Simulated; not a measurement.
Runs of the program on CuCl2. Symmetry: I4/mmm, No. 139, tetragonal system. The conventional cell has a = 4.510 Å, b = 4.510 Å, c = 13.720 Å, α = 90.00°, β = 90.00°, γ = 90.00°. Around Cu (site symmetry 4/mmm) lie 4 Cl at 2.25 Å. Around Cl (site symmetry mmm) lie 2 Cu at 2.25 Å. Measurements of this composition are mostly on another form, of space group No. 12.

```tsv
task	level	cutoff (eV)	points for each segment of the path	gap on the mesh (eV)	pressure (GPa)
band structure	HSEsol	420	4	none	-1.1
single point	PBEsol0	420	-	none	-1.1
single point	r2SCAN0	500	-	none	(a)
single point	PBE0	420	-	none	-0.3
single point	B3LYP	420	-	none	0.7
band structure	HSE03	420	4	none	-0.2
band structure	HSE06	420	4	none	-0.2
single point	r2SCANh	500	-	none	-0.5
```

Alike in all rows: potentials or basis built-in PAW; no spin polarisation; cell as given; k mesh 4 × 4 × 4; smearing fermi-dirac 0.05 eV; the mesh is coarse, so values aren't converged.

Task: Estimate the missing entries.

Result: (a) -0.6.

Caveats: all runs use coarse meshes; an odd number of electrons without spin polarisation forces a metal; a magnetic or distorted state may lie lower; the run has no spin polarisation; the PAW data sets come from PBE, with cores solved anew for the run's functional, which leaves a small shift of forces and pressure; the thresholds are loose for stress.

A gap of «none» marks a metal or a gap under the smearing width.

Cost: 8 timed runs behind this (inputs of 3 atoms) took 50 s to 2.5 min of wall time each (median 68 s), on one NVIDIA H100 GPU, with 2 threads of AMD EPYC 7R13 (Zen 3). For example: r2SCANh single point, 50 s; r2SCAN0 single point, 56 s; HSEsol band structure, 84 s; HSE06 band structure, 2.5 min. The times give a sense of scale, and aren't a controlled comparison. The hosts were shared, so the times are rough. The program was a development build.
